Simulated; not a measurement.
# MoP2: convergence and cost

The task here is to estimate one member of a computed series from the others.

Program: an electronic-structure code. Level of theory: DFT PBE, scalar-relativistic, plane waves, PAW. These are calculated values, not measurements.

3 further runs of the same task are left out: 2 for a known fault of the program, 1 set aside as unsound or not needed.

**Starting point**

Symmetry: Cmc2_1, No. 36, orthorhombic system. The conventional cell has a = 3.163 Å, b = 11.197 Å, c = 4.994 Å, α = 90.00°, β = 90.00°, γ = 90.00°. Mo (site symmetry m) has 7 P at 2.48 to 2.51 Å as nearest neighbours. P (site symmetry m) has 1 P at 2.15 Å and 4 Mo at 2.48 to 2.49 Å as nearest neighbours. P (site symmetry m) has 1 P at 2.15 Å and 3 Mo at 2.50 to 2.51 Å as nearest neighbours.

Structure file:

```
Mo P
1.0
     1.58170   -5.59848    0.00000
     1.58170    5.59848    0.00000
     0.00000    0.00000    4.99442
Mo P
2 4
Direct
  0.90647 0.09353 0.49907
  0.09353 0.90647 0.99907
  0.56912 0.43088 0.38023
  0.43088 0.56912 0.88023
  0.29965 0.70035 0.19571
  0.70035 0.29965 0.69571
```

The structure comes from the Materials Project (structure only); it is used as listed.

**The base run, which the others are set against**

The input, input.yaml:

```yaml
crystal:
  lattice:
    - [1.5816962839, -5.5984783355, 0.0]
    - [1.5816962839, 5.5984783355, 0.0]
    - [0.0, 0.0, 4.99442287]
  atoms:
    - { symbol: Mo, position: [0.90647496, 0.09352504, 0.49906604] }
    - { symbol: Mo, position: [0.09352504, 0.90647496, 0.99906604] }
    - { symbol: P, position: [0.5691203, 0.4308797, 0.38022744] }
    - { symbol: P, position: [0.4308797, 0.5691203, 0.88022744] }
    - { symbol: P, position: [0.29964667, 0.70035333, 0.19570753] }
    - { symbol: P, position: [0.70035333, 0.29964667, 0.69570753] }
basis:
  ecutwfc: 420
kpoints:
  mp_grid: { grid: [12, 12, 8] }
hamiltonian:
  xc: pbe
scf:
  occupations: { method: gaussian, width: 0.1 }
output:
  forces: true
  stress: true
  eigenvalues: true
  populations: true
  write_density: true
  write_potential: true
  elf: true
  volumetric_format: npy
```

Its results, from an earlier run: -2156.3392 eV/atom at zero smearing, pressure 1.33 GPa, largest force 0.320 eV/Å, no gap on the mesh, in 6 SCF cycles and 75 s.

The first run:

The input, input.yaml:

```yaml
crystal:
  lattice:
    - [1.5816962839, -5.5984783355, 0.0]
    - [1.5816962839, 5.5984783355, 0.0]
    - [0.0, 0.0, 4.99442287]
  atoms:
    - { symbol: Mo, position: [0.90647496, 0.09352504, 0.49906604] }
    - { symbol: Mo, position: [0.09352504, 0.90647496, 0.99906604] }
    - { symbol: P, position: [0.5691203, 0.4308797, 0.38022744] }
    - { symbol: P, position: [0.4308797, 0.5691203, 0.88022744] }
    - { symbol: P, position: [0.29964667, 0.70035333, 0.19570753] }
    - { symbol: P, position: [0.70035333, 0.29964667, 0.69570753] }
basis:
  ecutwfc: 420
kpoints:
  mp_grid: { grid: [1, 1, 1] }
hamiltonian:
  xc: pbe
scf:
  occupations: { method: gaussian, width: 0.1 }
output:
  forces: true
  stress: true
  eigenvalues: true
```

On the command line:

```bash
> dft run input.yaml --threads 1 --pin off --max-ram 2560MiB --backend cpu --events-out ev --progress --plain --runs-dir out
```

Among the steps run: K-point mesh set to 1×1×1; K-point mesh: 2×2×2; K-point mesh: 4×4×2; K-point mesh set to 4×4×4; K-point mesh: 6×6×4; K-point mesh set to 8×8×4; K-point mesh set to 8×8×6; K-point mesh set to 10×10×6; K-point mesh set to 14×14×8; K-point mesh set to 16×16×10; K-point mesh set to 18×18×12.

One table of the session follows, with a row left open; its other results are not shown here.

It belongs to the step «What the k-point mesh changes». 

```
    mesh  ΔE (meV/atom)  pressure (GPa)  largest change of a force component (eV/Å)
   1×1×1            895           13.00                                       1.444
   2×2×2            135            4.15                                       0.206
   4×4×2           15.0            1.56                                       0.133
   4×4×4           9.87            1.43                                       0.079
   6×6×4           1.94            1.35                                       0.046
   8×8×4              ?               ?                                           ?
   8×8×6          -0.03            1.34                                       0.005
 10×10×6           0.67            1.33                                       0.025
 12×12×8           0.02            1.33                                       0.012
 14×14×8          -0.09            1.32                                       0.011
16×16×10           0.21            1.33                                       0.005
18×18×12           0.00            1.32                                       0.000
```

Q: Estimate the row for 8×8×4 from the others.

As computed: ΔE (meV/atom): -0.75; pressure (GPa): 1.28; largest change of a force component (eV/Å): 0.007. In the column «ΔE (meV/atom)» it is the lowest.

To keep in mind: The error changes sign along the series, since a k mesh isn't variational, and a metal needs dense meshes to resolve its Fermi surface. The listed cell is far from this method's equilibrium (1.3 GPa, forces up to 0.32 eV/Å), so its values are not those of the relaxed crystal.

Timing: 12 of the runs behind this (PBE single point; inputs of 6 atoms) took 1.1 s to 2.9 min of wall time each (median 13 s), on one thread of Intel Xeon at 2.7 GHz. The hosts were shared with other jobs. The program was a development build.
